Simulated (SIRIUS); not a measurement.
# YbAs (Fm-3m) in SIRIUS: equation of state, part 2 of 3

SIRIUS 7.12.0. Earlier steps stand in the parts before.

## Step 3: Equation of state, PBEsol, collinear spin, ferromagnetic start, 22.20 Å³/atom (volume scaled by 0.96)

sirius.json reads:

```json
{
  "control": {
    "processing_unit": "cpu",
    "std_evp_solver_name": "lapack",
    "gen_evp_solver_name": "lapack",
    "verbosity": 2,
    "print_forces": false,
    "ortho_rf": true,
    "use_second_variation": true,
    "rmt_max": 3.0,
    "num_bands_to_print": 24,
    "save_wf": true
  },
  "parameters": {
    "electronic_structure_method": "full_potential_lapwlo",
    "xc_functionals": ["XC_GGA_X_PBE_SOL", "XC_GGA_C_PBE_SOL"],
    "core_relativity": "dirac",
    "valence_relativity": "iora",
    "num_fv_states": 39,
    "smearing": "fermi_dirac",
    "smearing_width": 0.0018374661,
    "pw_cutoff": 20,
    "gk_cutoff": 3.51,
    "lmax_apw": 11,
    "lmax_rho": 8,
    "lmax_pot": 8,
    "num_mag_dims": 1,
    "auto_rmt": 0,
    "ngridk": [8, 8, 8],
    "shiftk": [0, 0, 0],
    "num_dft_iter": 80,
    "energy_tol": 1e-07,
    "density_tol": 1e-05,
    "use_symmetry": true
  },
  "settings": {"tol_ne": 1e-10},
  "iterative_solver": {"type": "exact"},
  "mixer": {"type": "anderson", "beta": 0.2, "max_history": 12},
  "unit_cell": {
    "lattice_vectors": [[0.0, 5.3110663536, 5.3110663536], [5.3110663536, 0.0, 5.3110663536], [5.3110663536, 5.3110663536, 0.0]],
    "atom_types": ["As", "Yb"],
    "atom_files": {"As": "As.json", "Yb": "Yb.json"},
    "atoms": {"As": [[0.5, 0.5, 0.5, 0.0, 0.0, 0.0]], "Yb": [[0.0, 0.0, 0.0, 0.0, 0.0, 1.0]]}
  }
}
```

As.json reads:

```json
{
  "name": "arsenic",
  "symbol": "As",
  "number": 33,
  "mass": 74.9216,
  "rmin": 1e-06,
  "rmt": 2.4,
  "nrmt": 800,
  "rinf": 15.07,
  "core": "1s2s2p",
  "valence": [
    {"basis": [{"enu": 0.04, "dme": 0, "n": 0, "auto": 0}, {"enu": 0.04, "dme": 1, "n": 0, "auto": 0}]},
    {"l": 0, "n": 1, "basis": [{"enu": 0.0186, "dme": 0, "n": 0, "auto": 0}]},
    {"l": 1, "n": 2, "basis": [{"enu": 0.14, "dme": 0, "n": 0, "auto": 0}]},
    {"l": 2, "n": 3, "basis": [{"enu": 0.14, "dme": 0, "n": 0, "auto": 0}]},
    {"l": 3, "n": 4, "basis": [{"enu": 0.14, "dme": 0, "n": 0, "auto": 0}]}
  ],
  "lo": [
    {
      "l": 0,
      "basis": [{"enu": 0.0186, "dme": 0, "n": 0, "auto": 0}, {"enu": 0.0186, "dme": 1, "n": 0, "auto": 0}]
    },
    {
      "l": 0,
      "basis": [{"enu": 0.0186, "dme": 1, "n": 0, "auto": 0}, {"enu": 0.0186, "dme": 2, "n": 0, "auto": 0}]
    },
    {
      "l": 0,
      "basis": [{"enu": -6.6108, "dme": 0, "n": 3, "auto": 1}, {"enu": -6.6108, "dme": 1, "n": 3, "auto": 1}]
    },
    {
      "l": 0,
      "basis": [{"enu": 0.0186, "dme": 0, "n": 0, "auto": 0}, {"enu": 2.1019, "dme": 0, "n": 0, "auto": 0}]
    },
    {"l": 1, "basis": [{"enu": 0.14, "dme": 0, "n": 0, "auto": 0}, {"enu": 0.14, "dme": 1, "n": 0, "auto": 0}]},
    {
      "l": 1,
      "basis": [{"enu": -4.5609, "dme": 0, "n": 3, "auto": 1}, {"enu": -4.5609, "dme": 1, "n": 3, "auto": 1}]
    },
    {
      "l": 1,
      "basis": [{"enu": -4.5609, "dme": 1, "n": 3, "auto": 1}, {"enu": 0.14, "dme": 0, "n": 0, "auto": 0}]
    },
    {"l": 1, "basis": [{"enu": 0.14, "dme": 0, "n": 0, "auto": 0}, {"enu": 3.3344, "dme": 0, "n": 0, "auto": 0}]},
    {"l": 2, "basis": [{"enu": 0.14, "dme": 0, "n": 0, "auto": 0}, {"enu": 0.14, "dme": 1, "n": 0, "auto": 0}]},
    {
      "l": 2,
      "basis": [{"enu": -1.1685, "dme": 0, "n": 3, "auto": 1}, {"enu": -1.1685, "dme": 1, "n": 3, "auto": 1}]
    },
    {
      "l": 2,
      "basis": [{"enu": -1.1685, "dme": 1, "n": 3, "auto": 1}, {"enu": 0.14, "dme": 0, "n": 0, "auto": 0}]
    },
    {"l": 2, "basis": [{"enu": 0.14, "dme": 0, "n": 0, "auto": 0}, {"enu": 3.7511, "dme": 0, "n": 0, "auto": 0}]},
    {"l": 3, "basis": [{"enu": 0.14, "dme": 0, "n": 0, "auto": 0}, {"enu": 0.14, "dme": 1, "n": 0, "auto": 0}]},
    {"l": 3, "basis": [{"enu": 0.14, "dme": 0, "n": 0, "auto": 0}, {"enu": 3.1608, "dme": 0, "n": 0, "auto": 0}]}
  ],
  "free_atom": [... radial grid and density of the free atom, the start of the SCF ...]
}
```

Yb.json reads:

```json
{
  "name": "ytterbium",
  "symbol": "Yb",
  "number": 70,
  "mass": 173.054,
  "rmin": 1e-06,
  "rmt": 2.65,
  "nrmt": 800,
  "rinf": 17.71,
  "core": "1s2s2p3s3p3d4s4p4d",
  "valence": [
    {"basis": [{"enu": 0.04, "dme": 0, "n": 0, "auto": 0}, {"enu": 0.04, "dme": 1, "n": 0, "auto": 0}]},
    {"l": 0, "n": 1, "basis": [{"enu": 0.14, "dme": 0, "n": 0, "auto": 0}]},
    {"l": 1, "n": 2, "basis": [{"enu": 0.14, "dme": 0, "n": 0, "auto": 0}]},
    {"l": 2, "n": 3, "basis": [{"enu": 0.14, "dme": 0, "n": 0, "auto": 0}]},
    {"l": 3, "n": 4, "basis": [{"enu": 0.14, "dme": 0, "n": 0, "auto": 0}]},
    {"l": 4, "n": 5, "basis": [{"enu": 0.14, "dme": 0, "n": 0, "auto": 0}]}
  ],
  "lo": [
    {"l": 0, "basis": [{"enu": 0.14, "dme": 0, "n": 0, "auto": 0}, {"enu": 0.14, "dme": 1, "n": 0, "auto": 0}]},
    {
      "l": 0,
      "basis": [{"enu": -1.7504, "dme": 0, "n": 5, "auto": 1}, {"enu": -1.7504, "dme": 1, "n": 5, "auto": 1}]
    },
    {
      "l": 0,
      "basis": [{"enu": -1.7504, "dme": 1, "n": 5, "auto": 1}, {"enu": 0.14, "dme": 0, "n": 0, "auto": 0}]
    },
    {"l": 0, "basis": [{"enu": 0.14, "dme": 0, "n": 0, "auto": 0}, {"enu": 2.4184, "dme": 0, "n": 0, "auto": 0}]},
    {"l": 1, "basis": [{"enu": 0.14, "dme": 0, "n": 0, "auto": 0}, {"enu": 0.14, "dme": 1, "n": 0, "auto": 0}]},
    {
      "l": 1,
      "basis": [{"enu": -0.7466, "dme": 0, "n": 5, "auto": 1}, {"enu": -0.7466, "dme": 1, "n": 5, "auto": 1}]
    },
    {
      "l": 1,
      "basis": [{"enu": -0.7466, "dme": 1, "n": 5, "auto": 1}, {"enu": 0.14, "dme": 0, "n": 0, "auto": 0}]
    },
    {"l": 1, "basis": [{"enu": 0.14, "dme": 0, "n": 0, "auto": 0}, {"enu": 2.7601, "dme": 0, "n": 0, "auto": 0}]},
    {"l": 2, "basis": [{"enu": 0.14, "dme": 0, "n": 0, "auto": 0}, {"enu": 0.14, "dme": 1, "n": 0, "auto": 0}]},
    {"l": 2, "basis": [{"enu": 0.14, "dme": 1, "n": 0, "auto": 0}, {"enu": 0.14, "dme": 2, "n": 0, "auto": 0}]},
    {"l": 2, "basis": [{"enu": 0.14, "dme": 0, "n": 0, "auto": 0}, {"enu": 2.3614, "dme": 0, "n": 0, "auto": 0}]},
    {"l": 3, "basis": [{"enu": 0.14, "dme": 0, "n": 0, "auto": 0}, {"enu": 0.14, "dme": 1, "n": 0, "auto": 0}]},
    {"l": 3, "basis": [{"enu": 0.14, "dme": 1, "n": 0, "auto": 0}, {"enu": 0.14, "dme": 2, "n": 0, "auto": 0}]},
    {"l": 3, "basis": [{"enu": 0.14, "dme": 0, "n": 0, "auto": 0}, {"enu": 2.6178, "dme": 0, "n": 0, "auto": 0}]},
    {"l": 4, "basis": [{"enu": 0.14, "dme": 0, "n": 0, "auto": 0}, {"enu": 0.14, "dme": 1, "n": 0, "auto": 0}]},
    {"l": 4, "basis": [{"enu": 0.14, "dme": 0, "n": 0, "auto": 0}, {"enu": 2.8741, "dme": 0, "n": 0, "auto": 0}]}
  ],
  "free_atom": [... radial grid and density of the free atom, the start of the SCF ...]
}
```

sirius_start.json reads:

```json
{
  "control": {
    "processing_unit": "cpu",
    "std_evp_solver_name": "lapack",
    "gen_evp_solver_name": "lapack",
    "verbosity": 1,
    "print_forces": false,
    "ortho_rf": true,
    "use_second_variation": true,
    "rmt_max": 3.0,
    "num_bands_to_print": 24,
    "save_wf": false
  },
  "parameters": {
    "electronic_structure_method": "full_potential_lapwlo",
    "xc_functionals": ["XC_LDA_X", "XC_LDA_C_PW"],
    "core_relativity": "dirac",
    "valence_relativity": "iora",
    "num_fv_states": 39,
    "smearing": "fermi_dirac",
    "smearing_width": 0.0055123983,
    "pw_cutoff": 20,
    "gk_cutoff": 2.81,
    "lmax_apw": 11,
    "lmax_rho": 8,
    "lmax_pot": 8,
    "num_mag_dims": 1,
    "auto_rmt": 0,
    "ngridk": [3, 3, 3],
    "shiftk": [0, 0, 0],
    "num_dft_iter": 30,
    "energy_tol": 0.01,
    "density_tol": 0.05,
    "use_symmetry": true
  },
  "settings": {"tol_ne": 1e-10},
  "iterative_solver": {"type": "exact"},
  "mixer": {"type": "anderson", "beta": 0.2, "max_history": 12},
  "unit_cell": {
    "lattice_vectors": [[0.0, 5.3110663536, 5.3110663536], [5.3110663536, 0.0, 5.3110663536], [5.3110663536, 5.3110663536, 0.0]],
    "atom_types": ["As", "Yb"],
    "atom_files": {"As": "As.json", "Yb": "Yb.json"},
    "atoms": {"As": [[0.5, 0.5, 0.5, 0.0, 0.0, 0.0]], "Yb": [[0.0, 0.0, 0.0, 0.0, 0.0, 1.0]]}
  }
}
```

Potentials or basis: all-electron FP-LAPW, apw+lo standard.

Run with:

```
$ OMP_NUM_THREADS=1 sirius.scf --input=sirius_start.json --output=start.json
$ OMP_NUM_THREADS=1 sirius.scf --input=sirius.json --output=output.json --task=1
```

Run time: 3.4 min. Hardware: 1 thread of Arm Neoverse V2, shared host; peak memory 0.84 GiB.

Results (log left out):

```
Free energy                                       : -444393.1709 eV
Band gap on the k mesh                            : none (metal or under the smearing width)
Net moment                                        : 0.00 μB per cell
All electrons inside the program's atomic spheres : Yb 68.19; As 31.65 (radii As 2.4, Yb 2.65 bohr)
```

Caveat: spin-orbit coupling is left out, which moves the levels of the heavy elements; without U or exact exchange the f levels are misplaced, which can close gaps and shift moments and volumes.

## Step 4: Equation of state, PBEsol, collinear spin, ferromagnetic start, 22.66 Å³/atom (volume scaled by 0.98)

sirius.json: that of step 3 with these lines changed.

```diff
@@ -39,3 +39,3 @@
   "unit_cell": {
-    "lattice_vectors": [[0.0, 5.3110663536, 5.3110663536], [5.3110663536, 0.0, 5.3110663536], [5.3110663536, 5.3110663536, 0.0]],
+    "lattice_vectors": [[0.0, 5.3476955549, 5.3476955549], [5.3476955549, 0.0, 5.3476955549], [5.3476955549, 5.3476955549, 0.0]],
     "atom_types": ["As", "Yb"],
```

As.json is that of step 3.

Yb.json is that of step 3.

sirius_start.json: that of step 3 with these lines changed.

```diff
@@ -39,3 +39,3 @@
   "unit_cell": {
-    "lattice_vectors": [[0.0, 5.3110663536, 5.3110663536], [5.3110663536, 0.0, 5.3110663536], [5.3110663536, 5.3110663536, 0.0]],
+    "lattice_vectors": [[0.0, 5.3476955549, 5.3476955549], [5.3476955549, 0.0, 5.3476955549], [5.3476955549, 5.3476955549, 0.0]],
     "atom_types": ["As", "Yb"],
```

Run with:

```
$ OMP_NUM_THREADS=1 sirius.scf --input=sirius_start.json --output=start.json
$ OMP_NUM_THREADS=1 sirius.scf --input=sirius.json --output=output.json --task=1
```

Run time: 2.9 min. Hardware: 1 thread of Arm Neoverse V2, shared host; peak memory 0.86 GiB.

It converged, with:

- Free energy: -444393.1828 eV
- Band gap on the k mesh: none (metal or under the smearing width)
- Net moment: 0.00 μB per cell
- All electrons inside the program's atomic spheres: Yb 68.16; As 31.63 (radii As 2.4, Yb 2.65 bohr)

Caveat: spin-orbit coupling is left out, which moves the levels of the heavy elements; without U or exact exchange the f levels are misplaced, which can close gaps and shift moments and volumes.

## Step 5: Equation of state, PBEsol, collinear spin, ferromagnetic start, 23.59 Å³/atom (volume scaled by 1.02)

sirius.json: that of step 4 with these lines changed.

```diff
@@ -39,3 +39,3 @@
   "unit_cell": {
-    "lattice_vectors": [[0.0, 5.3476955549, 5.3476955549], [5.3476955549, 0.0, 5.3476955549], [5.3476955549, 5.3476955549, 0.0]],
+    "lattice_vectors": [[0.0, 5.4194852696, 5.4194852696], [5.4194852696, 0.0, 5.4194852696], [5.4194852696, 5.4194852696, 0.0]],
     "atom_types": ["As", "Yb"],
```

As.json reads:

```json
{
  "name": "arsenic",
  "symbol": "As",
  "number": 33,
  "mass": 74.9216,
  "rmin": 1e-06,
  "rmt": 2.4,
  "nrmt": 800,
  "rinf": 15.07,
  "core": "1s2s2p",
  "valence": [
    {"basis": [{"enu": 0.02, "dme": 0, "n": 0, "auto": 0}, {"enu": 0.02, "dme": 1, "n": 0, "auto": 0}]},
    {"l": 0, "n": 1, "basis": [{"enu": -0.0014, "dme": 0, "n": 0, "auto": 0}]},
    {"l": 1, "n": 2, "basis": [{"enu": 0.12, "dme": 0, "n": 0, "auto": 0}]},
    {"l": 2, "n": 3, "basis": [{"enu": 0.12, "dme": 0, "n": 0, "auto": 0}]},
    {"l": 3, "n": 4, "basis": [{"enu": 0.12, "dme": 0, "n": 0, "auto": 0}]}
  ],
  "lo": [
    {
      "l": 0,
      "basis": [{"enu": -0.0014, "dme": 0, "n": 0, "auto": 0}, {"enu": -0.0014, "dme": 1, "n": 0, "auto": 0}]
    },
    {
      "l": 0,
      "basis": [{"enu": -0.0014, "dme": 1, "n": 0, "auto": 0}, {"enu": -0.0014, "dme": 2, "n": 0, "auto": 0}]
    },
    {
      "l": 0,
      "basis": [{"enu": -6.6308, "dme": 0, "n": 3, "auto": 1}, {"enu": -6.6308, "dme": 1, "n": 3, "auto": 1}]
    },
    {
      "l": 0,
      "basis": [{"enu": -0.0014, "dme": 0, "n": 0, "auto": 0}, {"enu": 2.0819, "dme": 0, "n": 0, "auto": 0}]
    },
    {"l": 1, "basis": [{"enu": 0.12, "dme": 0, "n": 0, "auto": 0}, {"enu": 0.12, "dme": 1, "n": 0, "auto": 0}]},
    {
      "l": 1,
      "basis": [{"enu": -4.5809, "dme": 0, "n": 3, "auto": 1}, {"enu": -4.5809, "dme": 1, "n": 3, "auto": 1}]
    },
    {
      "l": 1,
      "basis": [{"enu": -4.5809, "dme": 1, "n": 3, "auto": 1}, {"enu": 0.12, "dme": 0, "n": 0, "auto": 0}]
    },
    {"l": 1, "basis": [{"enu": 0.12, "dme": 0, "n": 0, "auto": 0}, {"enu": 3.3144, "dme": 0, "n": 0, "auto": 0}]},
    {"l": 2, "basis": [{"enu": 0.12, "dme": 0, "n": 0, "auto": 0}, {"enu": 0.12, "dme": 1, "n": 0, "auto": 0}]},
    {
      "l": 2,
      "basis": [{"enu": -1.1885, "dme": 0, "n": 3, "auto": 1}, {"enu": -1.1885, "dme": 1, "n": 3, "auto": 1}]
    },
    {
      "l": 2,
      "basis": [{"enu": -1.1885, "dme": 1, "n": 3, "auto": 1}, {"enu": 0.12, "dme": 0, "n": 0, "auto": 0}]
    },
    {"l": 2, "basis": [{"enu": 0.12, "dme": 0, "n": 0, "auto": 0}, {"enu": 3.7311, "dme": 0, "n": 0, "auto": 0}]},
    {"l": 3, "basis": [{"enu": 0.12, "dme": 0, "n": 0, "auto": 0}, {"enu": 0.12, "dme": 1, "n": 0, "auto": 0}]},
    {"l": 3, "basis": [{"enu": 0.12, "dme": 0, "n": 0, "auto": 0}, {"enu": 3.1408, "dme": 0, "n": 0, "auto": 0}]}
  ],
  "free_atom": [... radial grid and density of the free atom, the start of the SCF ...]
}
```

Yb.json reads:

```json
{
  "name": "ytterbium",
  "symbol": "Yb",
  "number": 70,
  "mass": 173.054,
  "rmin": 1e-06,
  "rmt": 2.65,
  "nrmt": 800,
  "rinf": 17.71,
  "core": "1s2s2p3s3p3d4s4p4d",
  "valence": [
    {"basis": [{"enu": 0.02, "dme": 0, "n": 0, "auto": 0}, {"enu": 0.02, "dme": 1, "n": 0, "auto": 0}]},
    {"l": 0, "n": 1, "basis": [{"enu": 0.12, "dme": 0, "n": 0, "auto": 0}]},
    {"l": 1, "n": 2, "basis": [{"enu": 0.12, "dme": 0, "n": 0, "auto": 0}]},
    {"l": 2, "n": 3, "basis": [{"enu": 0.12, "dme": 0, "n": 0, "auto": 0}]},
    {"l": 3, "n": 4, "basis": [{"enu": 0.12, "dme": 0, "n": 0, "auto": 0}]},
    {"l": 4, "n": 5, "basis": [{"enu": 0.12, "dme": 0, "n": 0, "auto": 0}]}
  ],
  "lo": [
    {"l": 0, "basis": [{"enu": 0.12, "dme": 0, "n": 0, "auto": 0}, {"enu": 0.12, "dme": 1, "n": 0, "auto": 0}]},
    {
      "l": 0,
      "basis": [{"enu": -1.7704, "dme": 0, "n": 5, "auto": 1}, {"enu": -1.7704, "dme": 1, "n": 5, "auto": 1}]
    },
    {
      "l": 0,
      "basis": [{"enu": -1.7704, "dme": 1, "n": 5, "auto": 1}, {"enu": 0.12, "dme": 0, "n": 0, "auto": 0}]
    },
    {"l": 0, "basis": [{"enu": 0.12, "dme": 0, "n": 0, "auto": 0}, {"enu": 2.3984, "dme": 0, "n": 0, "auto": 0}]},
    {"l": 1, "basis": [{"enu": 0.12, "dme": 0, "n": 0, "auto": 0}, {"enu": 0.12, "dme": 1, "n": 0, "auto": 0}]},
    {
      "l": 1,
      "basis": [{"enu": -0.7666, "dme": 0, "n": 5, "auto": 1}, {"enu": -0.7666, "dme": 1, "n": 5, "auto": 1}]
    },
    {
      "l": 1,
      "basis": [{"enu": -0.7666, "dme": 1, "n": 5, "auto": 1}, {"enu": 0.12, "dme": 0, "n": 0, "auto": 0}]
    },
    {"l": 1, "basis": [{"enu": 0.12, "dme": 0, "n": 0, "auto": 0}, {"enu": 2.7401, "dme": 0, "n": 0, "auto": 0}]},
    {"l": 2, "basis": [{"enu": 0.12, "dme": 0, "n": 0, "auto": 0}, {"enu": 0.12, "dme": 1, "n": 0, "auto": 0}]},
    {"l": 2, "basis": [{"enu": 0.12, "dme": 1, "n": 0, "auto": 0}, {"enu": 0.12, "dme": 2, "n": 0, "auto": 0}]},
    {"l": 2, "basis": [{"enu": 0.12, "dme": 0, "n": 0, "auto": 0}, {"enu": 2.3414, "dme": 0, "n": 0, "auto": 0}]},
    {"l": 3, "basis": [{"enu": 0.12, "dme": 0, "n": 0, "auto": 0}, {"enu": 0.12, "dme": 1, "n": 0, "auto": 0}]},
    {"l": 3, "basis": [{"enu": 0.12, "dme": 1, "n": 0, "auto": 0}, {"enu": 0.12, "dme": 2, "n": 0, "auto": 0}]},
    {"l": 3, "basis": [{"enu": 0.12, "dme": 0, "n": 0, "auto": 0}, {"enu": 2.5978, "dme": 0, "n": 0, "auto": 0}]},
    {"l": 4, "basis": [{"enu": 0.12, "dme": 0, "n": 0, "auto": 0}, {"enu": 0.12, "dme": 1, "n": 0, "auto": 0}]},
    {"l": 4, "basis": [{"enu": 0.12, "dme": 0, "n": 0, "auto": 0}, {"enu": 2.8541, "dme": 0, "n": 0, "auto": 0}]}
  ],
  "free_atom": [... radial grid and density of the free atom, the start of the SCF ...]
}
```

sirius_start.json: that of step 4 with these lines changed.

```diff
@@ -39,3 +39,3 @@
   "unit_cell": {
-    "lattice_vectors": [[0.0, 5.3476955549, 5.3476955549], [5.3476955549, 0.0, 5.3476955549], [5.3476955549, 5.3476955549, 0.0]],
+    "lattice_vectors": [[0.0, 5.4194852696, 5.4194852696], [5.4194852696, 0.0, 5.4194852696], [5.4194852696, 5.4194852696, 0.0]],
     "atom_types": ["As", "Yb"],
```

Run with:

```
$ OMP_NUM_THREADS=1 sirius.scf --input=sirius_start.json --output=start.json
$ OMP_NUM_THREADS=1 sirius.scf --input=sirius.json --output=output.json --task=1
```

It took 3.4 min on 1 thread of Arm Neoverse V2, shared host; peak memory 0.87 GiB.

It converged, with:

```yaml
Free_energy: -444393.1821 eV
Band_gap_on_the_k_mesh: none (metal or under the smearing width)
Net_moment: 0.00 μB per cell
All_electrons_inside_the_program's_atomic_spheres: Yb 68.11; As 31.60 (radii As 2.4, Yb 2.65 bohr)
```

Caveat: spin-orbit coupling is left out, which moves the levels of the heavy elements; without U or exact exchange the f levels are misplaced, which can close gaps and shift moments and volumes.

(Continued in part 3 of 3.)
